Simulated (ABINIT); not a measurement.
Crystal: NbB2.

```
CELL_PARAMETERS angstrom
3.08600 0.00000 0.00000
-1.54300 2.67255 0.00000
0.00000 0.00000 3.30600
ATOMIC_POSITIONS crystal
Nb 0.00000 0.00000 0.00000
B 0.66667 0.33333 0.50000
B 0.33333 0.66667 0.50000
```

| Item | Value |
| --- | --- |
| Program | ABINIT 10.8.3 (patched build) |
| Task | relaxation of cell and atoms |
| Functional | r2SCAN |
| Potentials or basis | JTH PAW PBE v2.0 |
| Cutoff | 517 eV |
| k mesh | 7 × 7 × 6 |
| Occupations | fermi-dirac, width 0.05 eV |
| Spin | no spin polarisation |

At the start: pressure 4.8 GPa; volume 9.09 Å³/atom.

Question: Where does the relaxation end?

Answer: Over 5 steps the energy falls by 2.4 meV/atom and the volume is 9.24 Å³/atom (+1.7 %); space group P6/mmm (No. 191, to 0.05 Å).

Step by step:
| step | energy change (eV) | largest force (eV/Å) | pressure (GPa) | volume (Å³) |
| --- | --- | --- | --- | --- |
| 1 | 0.0000 | 0.0000 | 4.82 | 27.27 |
| 2 | -0.0068 | 0.0000 | 0.34 | 27.67 |
| 3 | -0.0071 | 0.0000 | -0.06 | 27.71 |
| 4 | -0.0073 | 0.0000 | -0.19 | 27.73 |
| 5 | -0.0073 | 0.0000 | -0.05 | 27.72 |

Final structure:
```
Nb B
1.0
     3.09578    0.00000    0.00000
    -1.54789    2.68102    0.00000
     0.00000    0.00000    3.33955
Nb B
1 2
Cartesian
  0.0000 0.0000 0.0000
  1.5479 0.8937 1.6698
  0.0000 1.7873 1.6698
```

Caveat: the PAW data sets were made with another functional, which shifts forces and pressure a little; the atomic spheres overlap.

Run time: a run of the r2SCAN cell relaxation behind this (3 atoms in its input) needed 2.9 min (wall time) on one thread of Arm Neoverse V2. The command was `abinit run.abi > log 2>&1`. The host was shared, so the time is rough.
